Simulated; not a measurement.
TbAs: equation of state with PBE

TbAs:

```
Tb As
1.0
     0.00000    2.91200    2.91200
     2.91200    0.00000    2.91200
     2.91200    2.91200    0.00000
Tb As
1 1
Direct
  0.50000 0.50000 0.50000
  0.00000 0.00000 0.00000
```

* Program: an electronic-structure code
* Task: equation of state
* Functional: PBE
* Potentials or basis: built-in PAW
* Cutoff: 420 eV
* Density cutoff: 1680 eV
* k mesh: 8 × 8 × 8
* Occupations: fermi-dirac, width 0.05 eV
* Spin: collinear spin, ferromagnetic start
* Starting moments: [6.0, 0.0] μB

```
Equilibrium volume                      : 25.16 Å³/atom
Bulk modulus                            : 67 GPa
Pressure derivative of the bulk modulus : 3.9
```

Energy against volume, from the lowest point:
| volume (Å³/atom) | energy (meV/atom) |
| --- | --- |
| 23.211 | 35.90 |
| 23.705 | 19.39 |
| 24.199 | 8.19 |
| 24.693 | 1.87 |
| 25.187 | 0.00 |
| 25.681 | 2.14 |
| 26.175 | 7.89 |

All runs of the series together: 40 s on 2 threads of Arm Neoverse V2, with other jobs on the host.

Caveat: without U or exact exchange the f levels are misplaced, which can close gaps and shift moments and volumes. The state reached can hang on the start; a lower one may exist.
